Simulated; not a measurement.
**SiO2: random displacements**

Aim: for SiO2, see what random moves of the atoms cost.

Method: DFT PBE+D3(BJ), scalar-relativistic, plane waves, PAW.

3 further runs of the same task are left out: 1 that didn't finish, 2 set aside as unsound or not needed.

### 1 The system as given

The structure is trigonal, space group P3_221 (No. 154). Conventional cell: a = 4.915 Å, b = 4.915 Å, c = 5.422 Å, α = 90.00°, β = 90.00°, γ = 120.00°. Around Si (site symmetry 2) lie 4 O at 1.62 to 1.63 Å. Around O (site symmetry 1) lie 2 Si at 1.62 to 1.63 Å.

As a file:

```
CELL_PARAMETERS angstrom
4.91528 0.00000 0.00000
-2.45764 4.25676 0.00000
0.00000 0.00000 5.42209
ATOMIC_POSITIONS crystal
Si 0.46612 0.00000 0.66667
Si 0.00000 0.46612 0.33333
Si 0.53388 0.53388 0.00000
O 0.27398 0.41015 0.22023
O 0.58985 0.86384 0.88690
O 0.13616 0.72602 0.55356
O 0.41015 0.27398 0.77977
O 0.86384 0.58985 0.11310
O 0.72602 0.13616 0.44644
```

This cell was relaxed beforehand with the same method: volume 12.61 Å³/atom, gap on the mesh 5.83 eV.

### 2 The reference cell

Reference values: F = -5323.4621 eV; pressure -0.02 GPa; largest force 0.004 eV/Å; gap on the mesh 5.83 eV. It was computed beforehand with the settings of the runs below.

### 3 The scan: random displacements

All atoms are moved at random with no net shift, in some cells together with a random strain.

### 4 Point rms move = 0.154 Å

Contents of input.yaml:

```yaml
crystal:
  lattice:
    - [4.943679037, -0.0101425, 0.0645003218]
    - [-2.4806231812, 4.2600119886, -0.1001860169]
    - [0.0711508327, -0.0865339495, 5.4951924606]
  atoms:
    - { symbol: Si, position: [0.4585951124, -0.0279074062, 0.6620956334] }
    - { symbol: Si, position: [0.0061309486, 0.4927556276, 0.3317236369] }
    - { symbol: Si, position: [0.5544619428, 0.5677481706, 0.0461578537] }
    - { symbol: O, position: [0.2749451533, 0.3795752398, 0.2108430996] }
    - { symbol: O, position: [0.5935880741, 0.8579912878, 0.8944479057] }
    - { symbol: O, position: [0.1295930219, 0.7296785749, 0.5402982921] }
    - { symbol: O, position: [0.3960528088, 0.2709178982, 0.7836649909] }
    - { symbol: O, position: [0.8741047826, 0.5953671475, 0.0718164956] }
    - { symbol: O, position: [0.7125281556, 0.1338734598, 0.458952092] }
basis:
  ecutwfc: 420
kpoints:
  mp_grid: { grid: [6, 6, 4] }
hamiltonian:
  xc: pbe
  dispersion: d3bj
scf:
  occupations: { method: gaussian, width: 0.05 }
output:
  forces: true
  stress: true
  eigenvalues: true
  write_density: true
  write_potential: true
  elf: true
  volumetric_format: npy
```

Run with:

```
$ dft run input.yaml --threads 2 --pin off --max-ram 5120MiB --backend cpu --events-out ev --progress --plain --runs-dir out
```

Log (excerpt; [...] marks lines left out):

```text
Warning: RAYON_NUM_THREADS=2 ignored (pool sized by the plan → 2); use --threads N
[...]
Pseudopotentials: kind: paw
Pseudopotential: Si, paw, valence charge 4, recommended cutoff 420 eV (normal), Si.paw
Pseudopotential: O, paw, valence charge 6, recommended cutoff 420 eV (normal), O.paw
Functional definition: PBE
[...]
Crystal: 9 atoms, lattice volume = 115.543 Å³
Basis set: ecut = 420 eV, 2267 PW (Γ), exchange–correlation on 72×72×80 points (8 copies of the dense FFT grid, shifted against one another)
Bands: 33, of which v1, the nominal top of the filled ones, is band 24 counted from 1 (23 counted from 0)
Symmetry: 1 space group operations
Space group: P1 (ITA 1), of the structure as read, at distance tolerance 4.9e-5 Å
k-points: 76 of 144 (time reversal used)
[...]
SCF iter   1: F=—  HF=-5319.896581 eV  |F-HF|=—  |Δ(HF+E_count)|=         —  Δρ=2.37e-3  dr2=2.84e-3  ethr=1.77e-3  ⟨swp⟩=6.6  Hψ=13669  notcnv=0  defer=98
[...]
SCF iter   7: F=-5319.900211 eV  HF=-5319.900211 eV  |F-HF|=3.38e-8  |Δ(HF+E_count)|=   5.49e-8  Δρ=8.29e-6  dr2=5.38e-8  ethr=2.08e-10  ⟨swp⟩=15.2  Hψ=19900  notcnv=0
[...]
SCF converged after 7 iterations
Free energy (F): -5319.900211 eV
[...]
E sigma→0 (E₀):  -5319.900211 eV
Fermi energy:    5.514461 eV
[...]
--- Forces (eV/Å), atoms counted from 1 ---
  atom   1  Si    -1.77730797     4.44054980     5.51057068
  atom   2  Si     0.16010264    -6.53411999    -4.53810196
  atom   3  Si    -1.29065710    -1.77940514    -8.49429639
  atom   4  O     -5.37465155    -0.27042863     4.76749642
  atom   5  O     -1.39850747     0.92983609    -0.98402886
  atom   6  O     -0.32696032     1.63603597     2.21551090
  atom   7  O      1.74871040    -0.88926888     0.43118067
  atom   8  O      5.75903199    -0.19676837     4.70805207
[...]
--- Stress (GPa, compression-positive) ---
        4.318654      10.673889      -3.868686
       10.673891      -4.773985       2.652763
       -3.868678       2.652769      -2.740984
  P = ⅓ Tr σ = -1.0654 GPa (-10.654 kbar)
--- Band table (eV; the first three rows and the last of 76) ---
[...]
```

Wall time 8 s (2 threads of Intel Xeon 6975P-C (Granite Rapids), shared host); peak memory 0.55 GiB.

Density in a lattice plane of the grid's cell (edges 4.94 and 5.50 Å, at 0.568 of the third edge), which holds Si and O.

Ten even steps from ' ' (0.01 e/Å³) to '@' (6.82 e/Å³):
```
                                  ........  
                                            
                                            
                                            
                                            
                                            
                                            
......                                      
..::....                                    
..::....                                  ..
........                                    
                                            
                                            
                                            
                ....                        
              ........            ..........
..              ......          ..::==++==::
..                            ..::++%%@@##==
..                            ..::++%%@@%%==
..                              ..--++**==::
```
Columns run along the first of these edges and rows up along the second, over one cell in 22 and 20 even steps from the bottom left corner. Atoms in the plane (fractional): Si at (0.55, 0.05), O at (0.87, 0.07).

ELF in the same plane.

Ten even steps from '0' (0.01) to '9' (0.86):
```
8510000122211113689999
5200000122222211245777
0000000111112211001221
0000000000011111000000
0110000000001111000000
4543200000000110000013
7876420000000000000146
9988641000000000001368
9998742000000000001368
9998742000000000001368
8888631000000000001357
4554321122210000001223
1111234455542100012211
1112456677763111234543
5213577788875223457888
8533567788875235778999
9632346788852148988889
9631124566421148986479
9730012332113238996579
9720000111111016999999
```
Columns run along the first of these edges and rows up along the second, over one cell in 22 and 20 even steps from the bottom left corner. Atoms in the plane (fractional): Si at (0.55, 0.05), O at (0.87, 0.07).

Both are smooth fields of the valence electrons: close to the nuclei they are not physical.

Outside the cores ELF peaks at 0.87 beside O, off the lines to its neighbours, 0.7 Å from O; 0.86 on the O–Si line, 0.7 Å from O; 0.86 in the shell around O, 0.7 Å from O.

### 5 At rms move = 0.105 Å

Contents of input.yaml:

```yaml
crystal:
  lattice:
    - [4.9152816797, 0.0, 0.0]
    - [-2.4576408399, 4.2567588014, 0.0]
    - [0.0, 0.0, 5.4220874377]
  atoms:
    - { symbol: Si, position: [0.4798897333, 0.0141003894, 0.6605248371] }
    - { symbol: Si, position: [0.0182470109, 0.4486708551, 0.3290778679] }
    - { symbol: Si, position: [0.541366542, 0.5440525246, 0.005635827] }
    - { symbol: O, position: [0.2629941073, 0.4342412123, 0.2337409891] }
    - { symbol: O, position: [0.592437688, 0.8673604204, 0.8824042899] }
    - { symbol: O, position: [0.1292140286, 0.713547945, 0.5501181933] }
    - { symbol: O, position: [0.4276714312, 0.2922564649, 0.7865216614] }
    - { symbol: O, position: [0.8449340294, 0.5661321489, 0.116585457] }
    - { symbol: O, position: [0.7032454292, 0.1196380393, 0.4353908772] }
basis:
  ecutwfc: 420
kpoints:
  mp_grid: { grid: [6, 6, 4] }
hamiltonian:
  xc: pbe
  dispersion: d3bj
scf:
  occupations: { method: gaussian, width: 0.05 }
output:
  forces: true
  stress: true
  eigenvalues: true
```

Run with:

```
$ dft run input.yaml --threads 2 --pin off --max-ram 5120MiB --backend cpu --events-out ev --progress --plain --runs-dir out
```

Log (excerpt; [...] marks lines left out):

```text
[...]
SCF converged after 7 iterations
Free energy (F): -5320.758265 eV
[...]
E sigma→0 (E₀):  -5320.758265 eV
Fermi energy:    5.512305 eV
[...]
--- Forces (eV/Å), atoms counted from 1 ---
  atom   1  Si    -2.97322819    -2.43150935     1.77311148
  atom   2  Si   -19.56624713     1.81496941     7.76329584
  atom   3  Si    -1.11770728     0.03440132    -0.02603102
  atom   4  O     18.73245999    -1.16074135    -9.05427944
  atom   5  O      0.07127359     0.08676093     0.53094984
  atom   6  O      0.72834130     1.28054254     0.92641539
  atom   7  O     -0.06376523    -1.67258529    -1.19564596
  atom   8  O      1.88197644     0.28121215     1.34635847
[...]
--- Stress (GPa, compression-positive) ---
       30.669585      -2.041011     -14.014164
       -2.041020      -5.314959      -0.283304
      -14.014171      -0.283305       5.868743
  P = ⅓ Tr σ = 10.4078 GPa (104.078 kbar)
--- Band table (eV; the first three rows and the last of 76) ---
[...]
```

Wall time 5.6 s (2 threads of Intel Xeon 6975P-C (Granite Rapids), shared host); peak memory 0.53 GiB.

### 6 Changing settings: occupations.method fermi_dirac, occupations.width 0.005

Changes to input.yaml since step 5:

```diff
@@ -23,6 +23,6 @@
 scf:
-  occupations: { method: gaussian, width: 0.05 }
+  occupations: { method: fermi_dirac, width: 0.005 }
 output:
   forces: true
+  eigenvalues: true
   stress: true
-  eigenvalues: true
```

Run with:

```
$ dft run input.yaml --threads 2 --pin off --max-ram 5120MiB --backend cpu --events-out ev --progress --plain --runs-dir out
```

Log:

```text
Warning: RAYON_NUM_THREADS=2 ignored (pool sized by the plan → 2); use --threads N
Engine: dft, x86_64-unknown-linux-gnu
[... 4 set-up lines as earlier in the session ...]
  parameter kappa = 0.804
  parameter beta = 0.06672455060314922
  exchange = pbe_x(kappa = kappa, mu = beta*pi^2/3)
  correlation = pbe_c(beta = beta)
Crystal: 9 atoms, lattice volume = 113.447 Å³
Basis set: ecut = 420 eV, 2209 PW (Γ), exchange–correlation on 72×72×80 points (8 copies of the dense FFT grid, shifted against one another)
Bands: 33, of which v1, the nominal top of the filled ones, is band 24 counted from 1 (23 counted from 0)
[... 1 set-up line as earlier in the session ...]
Space group: P1 (ITA 1), of the structure as read, at distance tolerance 4.8e-5 Å
k-points: 76 of 144 (time reversal used)
Non-local potential: Si, projectors of the file, l = 0: 2, l = 1: 2, l = 2: 2
Non-local potential: O, projectors of the file, l = 0: 2, l = 1: 2, l = 2: 1
PAW form: soft (Blöchl's): semilocal exchange-correlation on the pseudo side does not see the compensation charge
PAW one-centre angular grid: Si, 110 points (default); XC on 64 Gauss nodes
PAW one-centre angular grid: O, 110 points (default); XC on 64 Gauss nodes
Initial density: superposition of atomic densities (neutral atoms: chi_scale 0, normalization atom), corrected by the library's trained network
Initial wavefunctions: pseudopotential atomic-orbital guess
Functional: x = pbe(κ = 0.804, μ = 0.2195149727645171), c = pbe(β = 0.06672455060314922)
SCF iter   1: F=—  HF=-5320.753317 eV  |F-HF|=—  |Δ(HF+E_count)|=         —  Δρ=1.93e-3  dr2=2.24e-3  ethr=1.77e-3  ⟨swp⟩=7.1  Hψ=13269  notcnv=0
preconditioner: auto → Resta (q_TF=auto, 2.364 Å⁻¹)  ε∞=3.1  [insulator: Δε(μ)=5.495 eV  Ē_g=16.793 eV  σ=0.005 eV  W_gap=1.00  n_scr=22 (ndim 8)  ℏωp=24.2 eV  f_vac=0.114  D(μ)=0.00/eV (n_scr^D=0)  ε∞_Penn≈3.1]
SCF iter   2: F=—  HF=-5320.757573 eV  |F-HF|=—  |Δ(HF+E_count)|=   4.26e-3  Δρ=8.92e-4  dr2=4.05e-4  ethr=4.66e-6  ⟨swp⟩=3.4  Hψ=5923  notcnv=0  defer=200
SCF iter   3: F=—  HF=-5320.758178 eV  |F-HF|=—  |Δ(HF+E_count)|=   6.05e-4  Δρ=3.10e-4  dr2=7.64e-5  ethr=8.44e-7  ⟨swp⟩=2.0  Hψ=4189  notcnv=0  defer=124
automatic band count: iteration 3 solves 32 bands in place of 33: the levels show a gap, and the empty bands left out lie too high to hold charge; the band table lists the bands solved (type scf.n_extra_bands for more)
SCF iter   4: F=—  HF=-5320.758260 eV  |F-HF|=—  |Δ(HF+E_count)|=   8.21e-5  Δρ=8.12e-5  dr2=7.11e-6  ethr=1.59e-7  ⟨swp⟩=2.0  Hψ=4616  notcnv=0  defer=124
SCF iter   5: F=—  HF=-5320.758264 eV  |F-HF|=—  |Δ(HF+E_count)|=   3.83e-6  Δρ=3.30e-5  dr2=1.20e-6  ethr=1.48e-8  ⟨swp⟩=2.0  Hψ=3276  notcnv=0  defer=124
SCF iter   6: F=—  HF=-5320.758265 eV  |F-HF|=—  |Δ(HF+E_count)|=   1.20e-6  Δρ=2.02e-5  dr2=3.35e-7  ethr=2.50e-9  ⟨swp⟩=2.0  Hψ=3762  notcnv=0  defer=124
SCF iter   7: F=-5320.758265 eV  HF=-5320.758265 eV  |F-HF|=1.99e-8  |Δ(HF+E_count)|=   3.88e-8  Δρ=4.79e-6  dr2=1.83e-8  ethr=2.08e-10  ⟨swp⟩=10.5  Hψ=11089  notcnv=0
SCF 1 converged in 7 iterations: F = -5320.758265 eV  dr2 = 1.83e-8
SCF converged after 7 iterations
Free energy (F): -5320.758265 eV
Harris-Foulkes:  -5320.758265 eV  (|F-HF|=1.99e-8)
Internal energy: -5320.758265 eV  (E = F + TS)
E sigma→0 (E₀):  -5320.758265 eV
Fermi energy:    5.514409 eV
--- Per-component energies (eV) ---
  E_band       = -204.724195
  E_kinetic    = 1211.775845
  E_local      = -2970.519783  (includes V_loc(G=0)·N_el)
  E_nonlocal   = 364.072993
  E_hartree    = 1066.702241
  E_xc         = -613.731897
  E_vxc        = -712.382526  (∫ρ·V_xc dr)
  E_paw        = -2494.947850  (= ΣΔE_a)
  E_vpaw       = -231.092532  (= ΣTr[D̂ρ^β])
  E_aug_tail   = 0.015470  (compensation charges beyond the density's cutoff)
  E_ewald      = -1882.841420
  E_disp       = -1.283865  (pairwise vdW)
  E_smearing   = -0.000000  (= −TS)
  E_closure    = -0.000000  (closes the sum)
  Σ components = -5320.758265   (vs F -5320.758265, Δ=0.00e0)
--- Forces (eV/Å), atoms counted from 1 ---
  atom   1  Si    -2.97322348    -2.43151413     1.77312456
  atom   2  Si   -19.56621091     1.81496571     7.76328292
  atom   3  Si    -1.11770297     0.03441325    -0.02602202
  atom   4  O     18.73242860    -1.16074786    -9.05425585
  atom   5  O      0.07127978     0.08675753     0.53095699
  atom   6  O      0.72832651     1.28053671     0.92642250
  atom   7  O     -0.06377977    -1.67257993    -1.19565050
  atom   8  O      1.88196359     0.28122030     1.34634966
  atom   9  O      2.30687565     1.76693382    -2.06414858
  max |Σ_I F_I| component: 5.97e-5 eV/Å
--- Stress (GPa, compression-positive) ---
       30.669610      -2.040993     -14.014189
       -2.041003      -5.314850      -0.283246
      -14.014196      -0.283248       5.868855
  P = ⅓ Tr σ = 10.4079 GPa (104.079 kbar)
--- Band table (eV; the first three rows and the last of 76) ---
  k-point 0: bands = ["-17.2968", "-15.9489", "-15.2622", "-14.6878", "-14.5254", "-13.9470", "-5.9041", "-5.3504", "-3.2441", "-2.8673", "-2.6208", "-2.1889", "-0.7893", "-0.6470", "-0.1581", "0.1029", "0.8239", "1.0029", "1.1585", "1.6077", "1.7378", "2.0704", "2.2677", "2.6136", "8.2633", "11.5467", "11.6072", "12.2217", "12.4031", "13.2500", "14.0950", "14.2291"]
  k-point 1: bands = ["-17.2419", "-16.0718", "-15.2886", "-14.6186", "-14.5062", "-13.9240", "-6.4055", "-4.6372", "-3.3286", "-2.9984", "-2.6674", "-2.1409", "-0.7893", "-0.5485", "-0.0941", "0.2650", "0.7650", "0.8258", "1.0183", "1.4803", "1.6441", "2.0978", "2.3685", "2.6881", "8.8358", "11.2599", "11.4940", "11.9983", "12.6673", "13.0545", "13.4553", "14.4530"]
  k-point 2: bands = ["-17.1769", "-16.1992", "-15.3043", "-14.5829", "-14.4723", "-13.8982", "-6.6679", "-3.9654", "-3.5910", "-3.1187", "-2.7610", "-2.0647", "-0.6206", "-0.5708", "-0.0764", "0.4050", "0.5621", "0.8017", "0.8594", "1.3937", "1.5443", "2.3185", "2.3526", "2.6738", "10.0792", "10.1582", "11.5229", "12.0025", "12.3048", "13.0189", "13.5037", "14.1029"]
  k-point 75: bands = ["-17.0242", "-15.9057", "-15.5373", "-14.9397", "-14.5336", "-13.9206", "-5.5098", "-4.8892", "-3.7996", "-2.7624", "-2.4598", "-2.1754", "-0.9366", "-0.8599", "-0.0978", "0.3748", "0.7009", "0.7158", "1.2352", "1.4434", "1.6971", "1.8149", "2.2414", "2.7113", "10.7667", "11.5120", "12.0245", "12.1224", "12.5058", "12.8232", "13.3797", "13.7854"]
```

It took 5.8 s on 2 threads of Intel Xeon 6975P-C (Granite Rapids), shared host; peak memory 0.53 GiB.

| run | ending | energy change | pressure (GPa) | gap (eV) | force (eV/Å) | cycles | time |
| --- | --- | --- | --- | --- | --- | --- | --- |
| step 5 | converged | 0 | 10.4 | 5.50 | 21.13 | 7 | 5.6 s |
| variant | converged | 0.0 meV/atom (σ→0) | 10.4 | 5.50 | 21.13 | 7 | 5.8 s |

The changed input (smearing) leaves the energy the same to the digits printed.

### 7 At rms move = 0.385 Å

Contents of input.yaml:

```yaml
crystal:
  lattice:
    - [4.9414898619, -0.0203100803, -0.0166918385]
    - [-2.4883339765, 4.4493404513, -0.1074049846]
    - [-0.0184129037, -0.1474388264, 5.4434539779]
  atoms:
    - { symbol: Si, position: [0.5112795317, -0.0108586397, 0.6873852637] }
    - { symbol: Si, position: [-0.0662822245, 0.4058264587, 0.3368871105] }
    - { symbol: Si, position: [0.6205459152, 0.5994315812, 0.0167570412] }
    - { symbol: O, position: [0.3118908085, 0.4140235931, 0.1505857991] }
    - { symbol: O, position: [0.4745649754, 0.7542850461, 0.91374607] }
    - { symbol: O, position: [0.1496471092, 0.7831471928, 0.5696137111] }
    - { symbol: O, position: [0.3810142426, 0.2259655221, 0.8234948056] }
    - { symbol: O, position: [0.8790808895, 0.593425114, 0.11871828] }
    - { symbol: O, position: [0.7382587526, 0.2347541318, 0.3828119189] }
basis:
  ecutwfc: 420
kpoints:
  mp_grid: { grid: [6, 6, 4] }
hamiltonian:
  xc: pbe
  dispersion: d3bj
scf:
  occupations: { method: gaussian, width: 0.05 }
output:
  forces: true
  stress: true
  eigenvalues: true
```

Run with:

```
$ dft run input.yaml --threads 2 --pin off --max-ram 5120MiB --backend cpu --events-out ev --progress --plain --runs-dir out
```

Log (excerpt; [...] marks lines left out):

```text
[...]
SCF converged after 11 iterations
Free energy (F): -5283.634293 eV
[...]
E sigma→0 (E₀):  -5283.634293 eV
Fermi energy:    4.369800 eV
[...]
--- Forces (eV/Å), atoms counted from 1 ---
  atom   1  Si    -7.08426636     0.18770212     0.73098027
  atom   2  Si    88.16748732   126.22358964   -44.51183686
  atom   3  Si    -3.59246609    -9.13605196    -2.57529798
  atom   4  O     -6.13571218    -2.98795300     8.06941618
  atom   5  O     -5.16903632     9.97358176    -6.94227244
  atom   6  O      1.07539906    -3.52748293    -2.73329856
  atom   7  O      5.20854418     1.01311058    -2.04595376
  atom   8  O     10.79420419     1.67138947     3.51199808
[...]
--- Stress (GPa, compression-positive) ---
       78.356769      76.669908     -14.278407
       76.669971     128.613460     -57.948570
      -14.278461     -57.948625      27.465720
  P = ⅓ Tr σ = 78.1453 GPa (781.453 kbar)
--- Band table (eV; the first three rows and the last of 76) ---
[...]
```

It took 7.8 s on 2 threads of Intel Xeon 6975P-C (Granite Rapids), shared host; peak memory 0.54 GiB.

### 8 rms move = 0.072 Å

Contents of input.yaml:

```yaml
crystal:
  lattice:
    - [4.9155073849, 0.2035711009, -0.1392065225]
    - [-2.2814559477, 4.1044333766, -0.0076671526]
    - [-0.153559854, -0.0984239324, 6.0570905698]
  atoms:
    - { symbol: Si, position: [0.4583907482, -0.0106467539, 0.6534186815] }
    - { symbol: Si, position: [0.0098629782, 0.4796049198, 0.3198400132] }
    - { symbol: Si, position: [0.547864905, 0.5405842927, 0.0018123928] }
    - { symbol: O, position: [0.2804116476, 0.4072207738, 0.2369152128] }
    - { symbol: O, position: [0.5875612171, 0.8628331049, 0.8793757985] }
    - { symbol: O, position: [0.1371235304, 0.7285060837, 0.5537446287] }
    - { symbol: O, position: [0.4187689839, 0.2853408656, 0.7867962671] }
    - { symbol: O, position: [0.8445611414, 0.5784367848, 0.1142737422] }
    - { symbol: O, position: [0.7154548481, 0.1281199287, 0.4538232631] }
basis:
  ecutwfc: 420
kpoints:
  mp_grid: { grid: [6, 6, 4] }
hamiltonian:
  xc: pbe
  dispersion: d3bj
scf:
  occupations: { method: gaussian, width: 0.05 }
output:
  forces: true
  stress: true
  eigenvalues: true
```

Run with:

```
$ dft run input.yaml --threads 2 --pin off --max-ram 5120MiB --backend cpu --events-out ev --progress --plain --runs-dir out
```

Log (excerpt; [...] marks lines left out):

```text
Warning: RAYON_NUM_THREADS=2 ignored (pool sized by the plan → 2); use --threads N
[...]
[... 4 set-up lines as earlier in the session ...]
[...]
Crystal: 9 atoms, lattice volume = 124.895 Å³
Basis set: ecut = 420 eV, 2443 PW (Γ), exchange–correlation on 72×64×90 points (8 copies of the dense FFT grid, shifted against one another)
Bands: 33, of which v1, the nominal top of the filled ones, is band 24 counted from 1 (23 counted from 0)
[... 1 set-up line as earlier in the session ...]
Space group: P1 (ITA 1), of the structure as read, at distance tolerance 5.0e-5 Å
k-points: 76 of 144 (time reversal used)
[...]
SCF iter   7: F=-5321.114534 eV  HF=-5321.114534 eV  |F-HF|=2.50e-8  |Δ(HF+E_count)|=   2.31e-7  Δρ=4.68e-6  dr2=2.23e-8  ethr=2.08e-10  ⟨swp⟩=9.6  Hψ=11215  notcnv=0
[...]
SCF converged after 7 iterations
Free energy (F): -5321.114534 eV
[...]
E sigma→0 (E₀):  -5321.114534 eV
Fermi energy:    4.216768 eV
[...]
--- Forces (eV/Å), atoms counted from 1 ---
  atom   1  Si     1.82584243     2.93150876     1.05862719
  atom   2  Si    -0.47279302    -1.99504341     3.70886225
  atom   3  Si    -5.59590414    -2.01650874    -1.98200055
  atom   4  O      0.89855064     1.03145160    -2.44708194
  atom   5  O     -0.41914865     0.17352712    -0.25509583
  atom   6  O     -0.75827799    -1.60061378    -2.44047131
  atom   7  O      0.36934357    -0.68346672     0.09901737
  atom   8  O      4.11158280     0.66911977     2.56453513
[...]
--- Stress (GPa, compression-positive) ---
       -0.246616      -3.568753      12.026108
       -3.568753      -9.130717       5.560672
       12.026113       5.560675     -22.588088
  P = ⅓ Tr σ = -10.6551 GPa (-106.551 kbar)
--- Band table (eV; the first three rows and the last of 76) ---
[...]
```

It took 6.2 s on 2 threads of Intel Xeon 6975P-C (Granite Rapids), shared host; peak memory 0.55 GiB.

(Continued in part 2 of 2.)
